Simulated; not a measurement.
# CaGaSiH: strain and displacement

```
Ca Ga Si H
1.0
     4.09110    0.00000    0.00000
    -2.04555    3.54300    0.00000
     0.00000    0.00000    4.76280
Ca Ga Si H
1 1 1 1
Direct
  0.33333 0.66667 0.00000
  0.00000 0.00000 0.55680
  0.66667 0.33333 0.43370
  0.00000 0.00000 0.92500
```

Atom numbers follow the list: Ca1, Ga2, Si3, H4.

The conventional cell has a = 4.091 Å, b = 4.091 Å, c = 4.763 Å, α = 90.00°, β = 90.00°, γ = 120.00°. Around Ca (atom 1) lie 3 H at 2.39 Å. Ga (atom 2) has 1 H at 1.75 Å as nearest neighbours. Si (atom 3) has 3 Ga at 2.43 Å as nearest neighbours. H (atom 4) has 1 Ga at 1.75 Å as nearest neighbours.

The cell is COD entry 4124017, as deposited and not checked against the literature; nothing was relaxed.

Computed with DFT, PBEsol, all-electron PAW with datasets made for the crystal, scalar-relativistic.

The runs use a Γ-centred 8×8×6 k mesh, Fermi–Dirac smearing of 0.02 eV, cutoff 360 eV (chosen by the program for this cell), no spin polarisation.

The unchanged cell is at -2.31 GPa.

Semilocal functionals give too small gaps.

x, y and z are the Cartesian axes of the cell as listed; fractional coordinates follow a strain, and an engineering shear is twice the off-diagonal strain component.

Vzz stands for the principal value of largest size of the field-gradient tensor, whatever its axis.

**Question.** One change gave: energy change +2 meV/atom; stress change (xx, yy, zz, yz, xz, xy) -0.29, 0.37, 0.04, 0.79, 0.47, 0.90 GPa, compression positive; change of the force on Si3 (0.024, -0.078, 0.001) eV/Å; Vzz in 10²¹ V/m²: Ca1 1.45 → 1.47 (η = 0.23), Ga2 6.13 → 6.12 (η = 0.14), Si3 -1.97 → -2.00 (η = 0.22), H4 0.30 → 0.30 (η = 0.03). Which change was it?
A. equal xy, yz and zx engineering shear strains of -1 %
B. equal xy, yz and zx engineering shear strains of -2 %
C. equal xy, yz and zx engineering shear strains of +2 %
D. equal xy, yz and zx engineering shear strains of +1 %

**Answer.** B. For equal xy, yz and zx engineering shear strains of -1 %: energy change under 1 meV/atom; stress change (xx, yy, zz, yz, xz, xy) -0.15, 0.17, 0.01, 0.39, 0.24, 0.45 GPa, compression positive; change of the force on Si3 (0.012, -0.039, 0.000) eV/Å; Vzz in 10²¹ V/m²: Ca1 1.45 → 1.46 (η = 0.11), Ga2 6.13 → 6.13 (η = 0.07), Si3 -1.97 → -1.97 (η = 0.11), H4 0.30 → 0.30 (η = 0.02). For equal xy, yz and zx engineering shear strains of +1 %: energy change under 1 meV/atom; stress change (xx, yy, zz, yz, xz, xy) 0.16, -0.14, 0.01, -0.39, -0.24, -0.46 GPa, compression positive; change of the force on Si3 (-0.013, 0.040, 0.000) eV/Å; Vzz in 10²¹ V/m²: Ca1 1.45 → 1.46 (η = 0.10), Ga2 6.13 → 6.13 (η = 0.07), Si3 -1.97 → -1.97 (η = 0.12), H4 0.30 → 0.30 (η = 0.02). For equal xy, yz and zx engineering shear strains of +2 %: energy change +2 meV/atom; stress change (xx, yy, zz, yz, xz, xy) 0.34, -0.25, 0.04, -0.78, -0.47, -0.91 GPa, compression positive; change of the force on Si3 (-0.027, 0.080, 0.001) eV/Å; Vzz in 10²¹ V/m²: Ca1 1.45 → 1.48 (η = 0.20), Ga2 6.13 → 6.12 (η = 0.15), Si3 -1.97 → -2.00 (η = 0.25), H4 0.30 → 0.30 (η = 0.03).

Cost: 5 timed runs behind this (inputs of 4 atoms) needed 46 to 94 s of wall time each (median 89 s), on one thread of Arm Neoverse V1 or Arm Neoverse V2. Launch command: `dft run input.yaml --threads 1 --pin off --max-ram 4096MiB --backend cpu --events-out ev --progress --plain --runs-dir out`. The hosts were shared, and the program was a development build.
